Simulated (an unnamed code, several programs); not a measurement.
Energy against volume for LaAlH6 (R-3m) from a database structure, at fixed shape and fractional coordinates, computed by several methods (PBE and r2SCAN, where shown, with plane waves in the unnamed code); the cell shown is that of r2SCAN. With free coordinates or axes held, a curve is too stiff, and on another method's shape its minimum isn't the method's own volume. Space group R-3m (No. 166), trigonal; a = 6.523 Å, c = 6.297 Å in the conventional setting, 9.67 Å³ an atom. Around La lie 12 H at 2.44 Å; around Al lie 6 H at 1.72 Å; around H lie 1 Al at 1.72 Å and 2 La at 2.44 Å. The values are computed, spin-unpolarised, and not measurements. Energies count from each curve's lowest point; fits are third-order Birch-Murnaghan.

```
CELL_PARAMETERS angstrom
3.26172 1.88316 2.09893
-3.26172 1.88316 2.09893
0.00000 -3.76631 2.09893
ATOMIC_POSITIONS crystal
La 0.50000 0.50000 0.50000
Al 0.00000 0.00000 0.00000
H 0.93925 0.29162 0.29162
H 0.29162 0.93925 0.29162
H 0.29162 0.29162 0.93925
H 0.06075 0.70838 0.70838
H 0.70838 0.06075 0.70838
H 0.70838 0.70838 0.06075
```

r2SCAN, on the shape of its own relaxed cell:

| V (Å³/atom) | E (meV/atom) |
| --- | --- |
| 9.089 | 9.33 |
| 9.379 | 2.21 |
| 9.669 | 0.00 |
| 9.959 | 2.06 |
| 10.249 | 7.83 |

V₀ = 9.67 Å³ an atom and B₀ = 79 GPa.

PBE, on the shape of its own relaxed cell:

| V (Å³/atom) | E (meV/atom) |
| --- | --- |
| 9.132 | 9.03 |
| 9.424 | 2.16 |
| 9.715 | 0.00 |
| 10.007 | 1.94 |
| 10.298 | 7.45 |

V₀ = 9.72 Å³ an atom and B₀ = 75 GPa.

light PBE (260 eV and a coarse mesh), on the shape of the cell shown:
```
V (Å³/atom)  E (meV/atom)
      8.896         37.09
      9.282         12.54
      9.669          1.47
     10.056          0.00
     10.443          3.78
     10.830         12.96
```
The fit gives a pressure derivative B′ of 9.0, outside the usual 2 to 7: a trait of the method or a rough curve, so no modulus is quoted.

Wall-clock times with 8 atoms in the input, where recorded: PBE single point (11 runs), 0.39 to 1.5 s each; r2SCAN single point (5 runs), 3.5 to 5 s each. They ran on 2 threads of Arm Neoverse V1. Launch command: `dft run input.yaml --threads 2 --pin off --max-ram 3686MiB --backend cpu --events-out ev --progress --plain --runs-dir out`. The times give a sense of scale, and aren't a controlled comparison. The hosts were shared, and the unnamed code was a development build.
